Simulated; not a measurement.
# A point defect in AlGaP2: Sc on a Ga site, part 2 of 3

Aim: make a Sc on a Ga site in a supercell of 32 atoms of AlGaP2, relax it, in the charges +1, 0, -1, and find its formation energy, moment and surroundings.

DFT PBE, scalar-relativistic, plane waves, PAW. The steps go on from the part before.

**7. More of the same log: Sc on a Ga site (a), charge +1, atoms relaxed at the host's cell**

Output, continued:

```text
Per-site moments (μB) at R_I (Å): [(0.0030762441991074507, 0.9736786744709316), (0.003076244199107419, 0.9736786744709314), (0.0030762441991073856, 0.973678674470931), (0.003076244199107398, 0.9736786744709316), (0.0030762441991073874, 0.9736786744709314), (0.0030762441991074242, 0.9736786744709314), (0.003076244199107408, 0.973678674470931), (0.003076244199107427, 0.9736786744709313), (0.032695870960967856, 1.0383535943708426), (0.0036067523680263546, 0.9798641287796671), (0.003606752368026241, 0.9798641287796661), (0.003319901743112646, 0.9815631866098894), (0.003606752368026308, 0.9798641287796674), (0.004353875009304519, 0.9826130897271143), (0.004353875009304342, 0.982613089727114), (0.0036067523680262128, 0.9798641287796672), (0.036563756547462724, 0.9759289328180362), (0.036563756547462835, 0.9759289328180364), (0.03656375654746286, 0.9759289328180365), (0.036563756547462835, 0.9759289328180364), (0.021191592667828617, 0.9736786744709314), (0.033781738181923496, 0.9806390736948284), (0.02119159266782843, 0.973678674470931), (0.03378173818192351, 0.9806390736948289), (0.0337817381819234, 0.9806390736948288), (0.03656375654746264, 0.9759289328180358), (0.03656375654746278, 0.9759289328180365), (0.021191592667828458, 0.973678674470931), (0.0337817381819235, 0.9806390736948295), (0.03656375654746277, 0.9759289328180354), (0.036563756547462765, 0.9759289328180365), (0.021191592667828506, 0.9736786744709313)]
Free energy (F): -45028.629269 eV
Harris-Foulkes:  -45028.629269 eV  (|F-HF|=4.08e-8)
Internal energy: -45028.623626 eV  (E = F + TS)
E sigma→0 (E₀):  -45028.626448 eV
Entropy (-TS):   -0.005643 eV (-0.176 meV/atom)
Fermi energy:    5.773453 eV
--- Per-component energies (eV) ---
  E_band       = -647.198887
  E_kinetic    = 2375.851129
  E_local      = -19488.822816  (includes V_loc(G=0)·N_el)
  E_nonlocal   = 3684.112972
  E_hartree    = 8832.127704
  E_xc         = -1882.462864
  E_vxc        = -1728.988216  (∫ρ·V_xc dr)
  E_paw        = -27731.758429  (= ΣΔE_a)
  E_vpaw       = -3153.611466  (= ΣTr[D̂ρ^β])
  E_aug_tail   = -0.000708  (compensation charges beyond the density's cutoff)
  E_ewald      = -10817.670614
  E_smearing   = -0.005643  (= −TS)
  E_closure    = 0.000000  (closes the sum)
  E_deformation_potential = 12.596898  (in the stress; not in F)
  Σ components = -45028.629269   (vs F -45028.629269, Δ=0.00e0)
--- Forces (eV/Å), atoms counted from 1 ---
  atom   1  Al    -0.01299130     0.00592717    -0.01045277
  atom   2  Al    -0.01299130    -0.00592717    -0.01045277
  atom   3  Al     0.00592717     0.01299130     0.01045277
  atom   4  Al     0.00592717    -0.01299130     0.01045277
  atom   5  Al     0.01299130     0.00592717    -0.01045277
  atom   6  Al    -0.00592717     0.01299130     0.01045277
  atom   7  Al     0.01299130    -0.00592717    -0.01045277
  atom   8  Al    -0.00592717    -0.01299130     0.01045277
  atom   9  Sc     0.00000000     0.00000000    -0.00000000
  atom  10  Ga    -0.00000000     0.00265250     0.02341934
  atom  11  Ga    -0.00000000    -0.00265250     0.02341934
  atom  12  Ga     0.00000000     0.00000000    -0.00000000
  atom  13  Ga     0.00265250    -0.00000000    -0.02341934
  atom  14  Ga    -0.00000000     0.00000000    -0.00000000
  atom  15  Ga    -0.00000000     0.00000000     0.00000000
  atom  16  Ga    -0.00265250     0.00000000    -0.02341934
  atom  17  P      0.00666555     0.00352940    -0.00253147
  atom  18  P      0.00666555    -0.00352940    -0.00253147
  atom  19  P     -0.00666555    -0.00352940    -0.00253147
  atom  20  P     -0.00666555     0.00352940    -0.00253147
  atom  21  P     -0.00000000     0.00329414    -0.01095094
  atom  22  P      0.00000000     0.00159089    -0.01719611
  atom  23  P     -0.00000000    -0.00329414    -0.01095094
  atom  24  P      0.00000000    -0.00159089    -0.01719611
  atom  25  P     -0.00159089     0.00000000     0.01719611
  atom  26  P      0.00352940     0.00666555     0.00253147
  atom  27  P      0.00352940    -0.00666555     0.00253147
  atom  28  P      0.00329414     0.00000000     0.01095094
  atom  29  P      0.00159089     0.00000000     0.01719611
  atom  30  P     -0.00352940    -0.00666555     0.00253147
  atom  31  P     -0.00352940     0.00666555     0.00253147
  atom  32  P     -0.00329414     0.00000000     0.01095094
  max |Σ_I F_I| component: 5.64e-18 eV/Å
--- Charged-cell corrections in eV (Makov–Payne, q = +1.000 e, ε = [11.575, 11.575, 11.635]) ---
  F (periodic)     = -45028.629269  (uncorrected; the corrections below are reported, never added to it)
  E_corr1          = +0.205159  (monopole, q²α_M/2ε̄L, of the cell on which ε is isotropic)
  F Makov-Payne    = -45028.424110  (F + E_corr1; no measured alignment; for a localised charge, not one spread in a band: unchecked)
  no potential alignment in this run, which stands beside a crystal: run the host's input off dft write-host-input, and read the two finished runs by dft place-levels (neither reads a slab, a wire or a sheet, whose cell leaves a vacuum)
--- Band table (eV) ---
  k-point 0 ↑: bands = ["-42.9424", "-21.6301", "-21.6094", "-21.6094", "-8.5078", "-8.4930", "-8.4930", "-8.4888", "-8.4873", "-8.4846", "-8.4846", "-8.4813", "-8.4813", "-8.4765", "-8.4732", "-8.4656", "-8.4419", "-8.4403", "-8.4403", "-8.4248", "-8.4248", "-8.4230", "-8.4230", "-8.4189", "-8.4028", "-8.3917", "-8.3859", "-8.3859", "-8.3848", "-8.3811", "-8.3749", "-8.3749", "-8.3733", "-8.3620", "-8.3586", "-8.3576", "-8.3494", "-8.3478", "-8.3463", "-5.9245", "-4.4907", "-4.4855", "-4.4617", "-4.4306", "-4.4306", "-4.2143", "-4.2143", "-4.2107", "-4.1341", "-4.1341", "-4.1015", "-3.7038", "-3.3770", "-3.3766", "-3.3766", "-0.4210", "0.0263", "0.4031", "0.6668", "0.6933", "0.6933", "0.7070", "0.7430", "1.3225", "1.3620", "1.3858", "1.3858", "1.4821", "1.4821", "2.3840", "2.7428", "2.7758", "2.7824", "2.7824", "2.8043", "2.8161", "2.8161", "2.8438", "3.0873", "3.0873", "3.1106", "3.5365", "3.5365", "3.5379", "3.7717", "3.7900", "3.7900", "3.9748", "4.7522", "4.7556", "4.7664", "4.7664", "4.8296", "4.8676", "4.8795", "4.9078", "4.9078", "4.9901", "5.0808", "5.0808", "5.7055", "5.7055", "5.7252", "7.2777", "7.4687", "7.4811", "7.4811", "7.7950", "7.9633", "8.3392", "8.6960", "8.7847", "8.9069", "8.9154", "8.9154", "9.1195", "9.1195", "9.3542", "9.3542", "9.4834", "9.5301", "9.9109", "9.9276", "9.9476", "9.9782", "9.9782", "10.3314", "10.3685", "10.3685", "10.7646", "11.5665", "11.6091", "11.6195", "11.6195", "11.6577"]
  k-point 0 ↓: bands = ["-42.9110", "-21.5836", "-21.5832", "-21.5832", "-8.5042", "-8.4884", "-8.4884", "-8.4837", "-8.4836", "-8.4796", "-8.4796", "-8.4768", "-8.4768", "-8.4733", "-8.4698", "-8.4606", "-8.4389", "-8.4355", "-8.4355", "-8.4206", "-8.4206", "-8.4183", "-8.4183", "-8.4154", "-8.4001", "-8.3897", "-8.3840", "-8.3840", "-8.3829", "-8.3805", "-8.3744", "-8.3744", "-8.3726", "-8.3602", "-8.3578", "-8.3567", "-8.3488", "-8.3458", "-8.3442", "-5.8849", "-4.4445", "-4.4365", "-4.4189", "-4.3863", "-4.3863", "-4.1676", "-4.1676", "-4.1606", "-4.0938", "-4.0938", "-4.0623", "-3.6683", "-3.3304", "-3.3304", "-3.3267", "-0.3929", "0.0431", "0.4356", "0.6991", "0.7228", "0.7228", "0.7389", "0.7760", "1.3510", "1.3900", "1.4201", "1.4201", "1.5152", "1.5152", "2.4136", "2.7770", "2.8023", "2.8203", "2.8203", "2.8319", "2.8473", "2.8473", "2.8886", "3.1188", "3.1188", "3.1487", "3.5702", "3.5702", "3.5888", "3.8162", "3.8203", "3.8203", "4.0079", "4.8023", "4.8023", "4.8061", "4.8126", "4.8692", "4.9094", "4.9159", "4.9576", "4.9576", "5.0242", "5.1241", "5.1241", "5.7458", "5.7735", "5.7735", "7.2941", "7.4755", "7.5023", "7.5023", "7.8138", "7.9846", "8.3552", "8.7124", "8.8053", "8.9227", "8.9466", "8.9466", "9.1544", "9.1544", "9.3625", "9.3625", "9.5029", "9.5493", "9.9280", "9.9561", "9.9680", "10.0019", "10.0019", "10.3481", "10.3893", "10.3893", "10.7835", "11.5851", "11.6337", "11.6436", "11.6436", "11.6774"]
--- Relaxed structure (3 steps of the walk, 3 accepted, 0 SCFs on fresh bases) ---
  F+E_penalty+E_count = -45028.62926942 eV   max|allowed force component| = 2.342e-2 eV/Å
  atoms:
    - { symbol: Al, position: [0.753461135114576, 0.0010683947862455412, 0.25127502295020265] }
    - { symbol: Al, position: [0.5010683947862454, 0.25346113511457613, 0.25127502295020265] }
    - { symbol: Al, position: [-0.001068394786245569, 0.7502066281639572, 0.2523927403283306] }
    - { symbol: Al, position: [0.2502066281639571, 0.49893160521375457, 0.2523927403283306] }
    - { symbol: Al, position: [0.5021861121643736, 0.749793371836043, 0.7487249770497975] }
    - { symbol: Al, position: [0.7465388648854239, 0.4978138878356265, 0.7476072596716695] }
    - { symbol: Al, position: [0.2497933718360429, 0.002186112164373477, 0.7487249770497975] }
    - { symbol: Al, position: [-0.002186112164373477, 0.24653886488542387, 0.7476072596716695] }
    - { symbol: Sc, position: [0.25, 0.75, 6.957015277901248e-21] }
    - { symbol: Ga, position: [-0.0023177162014405527, 0.0028071429663573313, 6.957015277900978e-21] }
    - { symbol: Ga, position: [0.5028071429663574, 0.4976822837985595, 6.957015277900966e-21] }
    - { symbol: Ga, position: [0.75, 0.25, 6.957015277900854e-21] }
    - { symbol: Ga, position: [-0.0028071429663573365, 0.49719285703364263, 0.49487514083220213] }
    - { symbol: Ga, position: [0.25, 0.25, 0.5] }
    - { symbol: Ga, position: [0.7500000000000001, 0.7500000000000001, 0.5] }
    - { symbol: Ga, position: [0.5023177162014406, 0.0023177162014406, 0.5051248591677979] }
    - { symbol: P, position: [0.7497699351346263, -0.0007338384251662777, 0.49885694989992785] }
    - { symbol: P, position: [0.4992661615748337, 0.2497699351346263, 0.49885694989992785] }
    - { symbol: P, position: [0.00040921167490598487, 0.7509129852346985, 0.5011430501000722] }
    - { symbol: P, position: [0.25091298523469857, 0.5004092116749059, 0.5011430501000722] }
    - { symbol: P, position: [0.513965206038181, 0.7502204941013124, 6.957015277900928e-21] }
    - { symbol: P, position: [0.7529352940367988, 0.5004253870368744, 6.957015277900866e-21] }
    - { symbol: P, position: [0.25022049410131253, 0.013965206038180855, 6.957015277900928e-21] }
    - { symbol: P, position: [0.0004253870368743917, 0.2529352940367988, 6.957015277900854e-21] }
    - { symbol: P, position: [0.7470647059632012, 0.2470647059632013, 0.24749009300007555] }
    - { symbol: P, position: [0.499590788325094, 0.5007338384251662, 0.25050377355979264] }
    - { symbol: P, position: [1.0007338384251663, 0.9995907883250941, 0.25050377355979264] }
    - { symbol: P, position: [0.24977950589868742, 0.7497795058986876, 0.2637447119368683] }
    - { symbol: P, position: [0.4995746129631256, 0.9995746129631256, 0.7525099069999246] }
    - { symbol: P, position: [0.7502300648653735, 0.7490870147653015, 0.7494962264402074] }
    - { symbol: P, position: [0.24908701476530143, 0.25023006486537364, 0.7494962264402074] }
    - { symbol: P, position: [0.9860347939618191, 0.48603479396181914, 0.7362552880631317] }
--- Löwdin populations: 32 sites ---
  site symbol       q [e]    m [muB]
     0     Al      2.5681    -0.0020
     1     Al      2.5681    -0.0020
     2     Al      2.5681    -0.0020
     3     Al      2.5681    -0.0020
     4     Al      2.5681    -0.0020
     5     Al      2.5681    -0.0020
     6     Al      2.5681    -0.0020
     7     Al      2.5681    -0.0020
     8     Sc     10.0592     0.0560
     9     Ga     12.9008     0.0022
    10     Ga     12.9008     0.0022
    11     Ga     12.9063    -0.0005
    12     Ga     12.9008     0.0022
    13     Ga     12.9104     0.0006
    14     Ga     12.9104     0.0006
    15     Ga     12.9008     0.0022
    16      P      5.1506     0.0671
    17      P      5.1506     0.0671
    18      P      5.1506     0.0671
    19      P      5.1506     0.0671
    20      P      5.3465     0.0372
    21      P      5.1509     0.0613
    22      P      5.3465     0.0372
    23      P      5.1509     0.0613
    24      P      5.1509     0.0613
    25      P      5.1506     0.0671
    26      P      5.1506     0.0671
    27      P      5.3465     0.0372
    28      P      5.1509     0.0613
    29      P      5.1506     0.0671
    30      P      5.1506     0.0671
    31      P      5.3465     0.0372
  spilling = 0.004249 (of n_electrons = 205.000000)
```

It took 27 s on 4 threads of Arm Neoverse N1, shared host; peak memory 0.99 GiB.

Relaxation path:

| step | energy from step 1 (eV/cell) | largest force component (eV/Å) |
| --- | --- | --- |
| 1 | 0.0000 | 0.1043 |
| 2 | -0.0036 | 0.0234 |
| 3 | -0.0036 | 0.0234 |

Step 1 is the start. Step 3 solves the same geometry again.

The largest move, 0.01 Å, is shared by several atoms, P32 among them.

The cell's moment is 1.00 μB; within the atoms' spheres the largest parts sit on no single atom.

**8. Charge state -1**

The start comes from the relaxed geometry of the nearest charge.

Contents of input.yaml:

```yaml
crystal:
  lattice:
    - [0.0, 7.7921502913, 5.5019999399]
    - [0.0, -7.7921502913, 5.5019999399]
    - [7.7921502913, 0.0, -5.5019999399]
  atoms:
    - { symbol: Al, position: [0.7536880448, 0.0016024936, 0.2515905383] }
    - { symbol: Al, position: [0.5016024936, 0.2536880448, 0.2515905383] }
    - { symbol: Al, position: [-0.0016024936, 0.7499880446, 0.2520855512] }
    - { symbol: Al, position: [0.2499880446, 0.4983975064, 0.2520855512] }
    - { symbol: Al, position: [0.5020975065, 0.7500119554, 0.7484094617] }
    - { symbol: Al, position: [0.7463119552, 0.4979024935, 0.7479144488] }
    - { symbol: Al, position: [0.2500119554, 0.0020975065, 0.7484094617] }
    - { symbol: Al, position: [-0.0020975065, 0.2463119552, 0.7479144488] }
    - { symbol: Sc, position: [0.25, 0.75, 0.0], spin: 0.2 }
    - { symbol: Ga, position: [-0.0022397903, 0.002066942, 0.0] }
    - { symbol: Ga, position: [0.502066942, 0.4977602097, 0.0] }
    - { symbol: Ga, position: [0.75, 0.25, 0.0] }
    - { symbol: Ga, position: [-0.002066942, 0.497933058, 0.4956932677] }
    - { symbol: Ga, position: [0.25, 0.25, 0.5] }
    - { symbol: Ga, position: [0.75, 0.75, 0.5] }
    - { symbol: Ga, position: [0.5022397903, 0.0022397903, 0.5043067323] }
    - { symbol: P, position: [0.7499712805, -0.0006642634, 0.4988544691] }
    - { symbol: P, position: [0.4993357366, 0.2499712805, 0.4988544691] }
    - { symbol: P, position: [0.0004812676, 0.7511168114, 0.5011455309] }
    - { symbol: P, position: [0.2511168114, 0.5004812676, 0.5011455309] }
    - { symbol: P, position: [0.5132506824, 0.7509138186, 0.0], spin: 0.2 }
    - { symbol: P, position: [0.7524747845, 0.5003813336, 0.0] }
    - { symbol: P, position: [0.2509138186, 0.0132506824, 0.0], spin: 0.2 }
    - { symbol: P, position: [0.0003813336, 0.2524747845, 0.0] }
    - { symbol: P, position: [0.7475252155, 0.2475252155, 0.2479065492] }
    - { symbol: P, position: [0.4995187324, 0.5006642634, 0.2506355438] }
    - { symbol: P, position: [1.0006642634, 0.9995187324, 0.2506355438] }
    - { symbol: P, position: [0.2490861814, 0.7490861814, 0.2623368638], spin: 0.2 }
    - { symbol: P, position: [0.4996186664, 0.9996186664, 0.7520934508] }
    - { symbol: P, position: [0.7500287195, 0.7488831886, 0.7493644562] }
    - { symbol: P, position: [0.2488831886, 0.2500287195, 0.7493644562] }
    - { symbol: P, position: [0.9867493176, 0.4867493176, 0.7376631362], spin: 0.2 }
  host:
    lattice:
      - [3.8960751457, 0.0, 0.0]
      - [0.0, 3.8960751457, 0.0]
      - [0.0, 0.0, 5.5019999399]
    atoms:
      - { symbol: Al, position: [0.5, 0.5, 0.5] }
      - { symbol: Ga, position: [0.0, 0.0, 0.0] }
      - { symbol: P, position: [0.0, 0.5, 0.2511565535] }
      - { symbol: P, position: [0.5, 0.0, 0.7488434465] }
total_charge: -1
basis:
  ecutwfc: 420
  xc_grid: 2
kpoints:
  mp_grid: { grid: [1, 1, 1], shift: [0.0, 0.0, 0.0] }
hamiltonian:
  xc: pbe
scf:
  occupations: { method: gaussian, width: 0.01 }
output:
  forces: true
  stress: false
  eigenvalues: true
  populations: true
  charged_corrections:
    defect_position: [0.25, 0.75, 0.0]
    epsilon: [[11.5754, 0.0, 0.0], [0.0, 11.5754, 0.0], [0.0, 0.0, 11.6347]]
magnetization:
  spin_polarized: true
relax:
  adjacent_minimum: "off"
  f_tol: 0.025
  max_steps: 45
```

Run with:

```bash
$ dft run input.yaml --threads 4 --pin off --max-ram 8192MiB --backend cpu --events-out ev --progress --plain --runs-dir out
```

Log, cut to the lines that bear on the results:

```text
Warning: RAYON_NUM_THREADS=4 ignored (pool sized by the plan → 4); use --threads N
[...]
[... 5 set-up lines as earlier in the session ...]
[...]
relax step   2: F+E_penalty+E_count = -45015.64433497 eV  Δ(F+E_penalty+E_count) = -3.760e-2 eV  max|allowed force component| = 6.939e-2 eV/Å  Δτ_max = 0.0328 Å  (7 SCF iters, dr2 threshold 3.28e-6 eV, accepted)
[...]
relax step   3: F+E_penalty+E_count = -45015.64749373 eV  Δ(F+E_penalty+E_count) = -3.159e-3 eV  max|allowed force component| = 1.358e-2 eV/Å  Δτ_max = 0.0131 Å  (7 SCF iters, accepted)
SCF converged after 7 iterations
Magnetization: 1.0000 μB (104.0000 up, 103.0000 down)
Absolute magnetization: 1.1196 μB (∫|ρ↑−ρ↓|, with the PAW one-centre terms)
```

(Continued in part 3 of 3.)
